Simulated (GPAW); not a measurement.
TaSeS:

```xyz
3
Lattice="3.4333 0.0000 0.0000 -1.7167 2.9733 0.0000 0.0000 0.0000 6.3999" Properties=species:S:1:pos:R:3 pbc="T T T"
Ta    0.0000    0.0000    0.0678
Se    1.7167    0.9911    4.7610
S     0.0000    1.9822    1.5712
```

The cell comes from a database or a generator and needn't be the stable form of this composition.

```yaml
Program: GPAW 26.7.0
Task: relaxation of cell and atoms
Functional: PBEsol
Potentials_or_basis: PAW data sets generated in the run's folder for this functional
Cutoff: 600 eV
Basis: pw
k_mesh: 8 × 8 × 4
Occupations: fermi-dirac, width 0.05 eV
Spin: no spin polarisation
```

At the start: pressure -4.3 GPa; volume 21.78 Å³/atom.

Where does the relaxation end?

Over 11 steps the energy falls by 16.3 meV/atom and the volume is 19.92 Å³/atom (-8.5 %); space group P3m1 (No. 156, to 0.05 Å).

The path:
```tsv
step	energy change (eV)	largest force (eV/Å)	pressure (GPa)	volume (Å³)
1	0.0000	0.3769	-4.25	65.33
2	-0.0150	0.1834	-3.01	64.80
3	-0.0274	0.1905	-0.43	63.66
4	-0.0288	0.1822	-0.36	63.54
5	-0.0368	0.0527	-0.10	62.25
6	-0.0371	0.0401	-0.11	62.21
7	-0.0416	0.2363	-0.23	61.26
8	-0.0441	0.3058	-0.23	60.68
9	-0.0474	0.2692	-0.11	59.76
10	-0.0486	0.1264	-0.07	59.71
11	-0.0489	0.0035	0.00	59.76
```

Final structure:
```
Ta Se S
1.0
     3.37254    0.00000    0.00000
    -1.68627    2.92070    0.00000
     0.00000    0.00000    6.06683
Ta Se S
1 1 1
Direct
  0.00000 0.00000 0.01065
  0.66667 0.33333 0.73040
  0.33333 0.66667 0.25897
```

Caveat: the real-space grid changes only in steps as the cell moves; this functional lacks dispersion, which binds the layers, so the pressure and a relaxed spacing across them are unreliable.

The PBEsol cell relaxation behind this (3 atoms in its input) took 4.8 min on one thread of Arm Neoverse V2. The host was shared with other jobs.
